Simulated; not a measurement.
# TiAl3: the effect of functional

The system is TiAl3.

```
CELL_PARAMETERS angstrom
-1.94859 1.94859 4.36462
1.94859 -1.94859 4.36462
1.94859 1.94859 -4.36462
ATOMIC_POSITIONS crystal
Ti 0.00000 0.00000 0.00000
Al 0.25000 0.75000 0.50000
Al 0.75000 0.25000 0.50000
Al 0.50000 0.50000 0.00000
```

The cell comes from a database or a generator and needn't be the stable form of this composition.

The cell isn't the ideal one: volume scaled by 1.06.

Alike in all runs:

```yaml
Program: an electronic-structure code
Task: single point
Potentials_or_basis: all-electron LAPW, scalar-relativistic
Cutoff: 187 eV (chosen from the basis error)
Basis_error_allowed: 0.002 eV/atom
k_mesh: 10 × 10 × 10
Occupations: fermi-dirac, width 0.05 eV
Spin: no spin polarisation
```

Q: One run gave: pressure -8.8 GPa. Which functional did it use?
A. LDA
B. r2SCAN
C. PBEsol

A: A.

```csv
functional,pressure (GPa)
LDA,-8.8
PBEsol,-6.2
r2SCAN,-5.8
```

Wall times with 4 atoms in the input: LDA single point, 41 s; PBEsol single point, 44 s; r2SCAN single point, 44 s. They ran on 2 threads of Intel Xeon at 2.5 GHz (Skylake/Cascade Lake). Each time covers all that its run computed. The hosts were shared, so the times are rough. The program was a development build.
